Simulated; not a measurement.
**Cutoff convergence: LiNbO2**

System: LiNbO₂, a cell derived from the structure in space group 194 by a strain and random displacements, 8 atoms in the cell.

```
Li Nb O
1.0
     2.91971    0.03188   -0.03952
    -1.43225    2.51451    0.00066
    -0.14151   -0.07896   10.36955
Li Nb O
2 2 4
Cartesian
  -0.4580 1.2215 2.4558
  -0.4907 1.2106 7.7375
  0.8674 0.2833 10.2173
  0.9476 1.9653 5.0967
  0.9664 0.3472 3.8097
  0.8783 1.9393 8.9419
  0.9218 0.2878 6.3762
  0.9968 2.1050 1.1556
```

All numbers below come from a development build, r²SCAN, plane waves, PAW datasets (generated hard set).

k-mesh 5×5×1 Γ-centred; Fermi–Dirac smearing of 0.15 eV; no spin polarisation.

```
cutoff (eV)  E − E(top) (meV/atom)  pressure at fixed basis (GPa)  corrected pressure (GPa)  rms force change (meV/Å)
        600                    2.6                           2.35                      2.50                       2.3
        700                    1.3                           2.39                      2.47                       1.1
        850                    0.0                           2.40                      2.46                       0.0
```

Against the 850 eV run, no lower cutoff brings the total energy within 1 meV/atom. Forces lie within 5 meV/Å (rms) from 600 eV on. The pressure at a fixed basis moves by -0.06 GPa at 600 eV.

The k-mesh is coarse, so these values belong to this mesh and can lie far from the converged ones. Potentials made with PBE were used with another functional.
